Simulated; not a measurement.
Cu4SnP10 — Sn-119 Mössbauer parameters

Cell: a Materials Project structure (computed, not necessarily an observed phase), taken as it stands.

```cif
data_Cu4SnP10
_symmetry_space_group_name_H-M 'R3m:H'
_symmetry_Int_Tables_number 160
_cell_length_a 7.2565
_cell_length_b 7.2565
_cell_length_c 17.7296
_cell_angle_alpha 90.000
_cell_angle_beta 90.000
_cell_angle_gamma 120.000
loop_
_atom_site_label
_atom_site_type_symbol
_atom_site_symmetry_multiplicity
_atom_site_Wyckoff_symbol
_atom_site_fract_x
_atom_site_fract_y
_atom_site_fract_z
Cu1 Cu 3 a 0.0000 0.0000 0.0007
Cu2 Cu 9 b 0.3351 0.1676 0.5397
Sn Sn 3 a 0.0000 0.0000 0.4274
P6 P 9 b 0.1630 0.3261 0.8323
P8 P 3 a 0.0000 0.0000 0.8734
P9 P 9 b 0.1643 0.3287 0.7097
P10 P 9 b 0.3229 0.1614 0.6660
```

One atom of each set is listed; the run and its k-mesh use a cell of 15 atoms with edges of 7.24, 7.24, 7.24 Å.

All values are calculated (DFT, r2SCAN, plane waves and PAW, scalar-relativistic, 500 eV cutoff, Γ-centred 6×6×6 k-points, Fermi–Dirac smearing 0.05 eV), not measured.

Isomer shifts (against SnO₂) follow from the electron density at the nucleus, δ = α(ρ − ρ₀), with α = 0.093 mm s⁻¹ a₀³ and ρ₀ = 183072.84 a₀⁻³ from a line fitted to 8 measured compounds at this level of theory (rms miss 0.14 mm/s). ΔE_Q = ½eQV_zz(1 + η²/3)^½ with Q = -0.132 b for the 23.9 keV state.

Task: Give the isomer shift and quadrupole splitting of each Sn site.

Result: 

| site | atoms | first shell | ρ − ρ₀ (a₀⁻³) | δ (mm/s) | ΔE_Q (mm/s) | η |
| --- | --- | --- | --- | --- | --- | --- |
| Sn | 1 | 3 P at 2.74 Å, 3 Cu at 2.90 Å | 26.3 | 2.45 | 0.94 | 0.00 |

The shift of Sn is in the range of covalently or intermetallically bonded tin.

Without spin–orbit coupling (the program notes it for Sn) the gradients can shift by some per cent, and by up to a factor of two, as the program warns. With these PAW files V_zz is typically within 2 to 3 % of all-electron values, but misses above 10 % occur on Sn.

The run behind this (15 atoms in its input) took 5 min of wall time on one thread of Arm Neoverse V1. The command was `dft run input.yaml --threads 1 --pin off --max-ram 2560MiB --backend cpu --events-out ev --progress --plain --runs-dir out`. The host was shared, so the time is rough. The program was a development build.
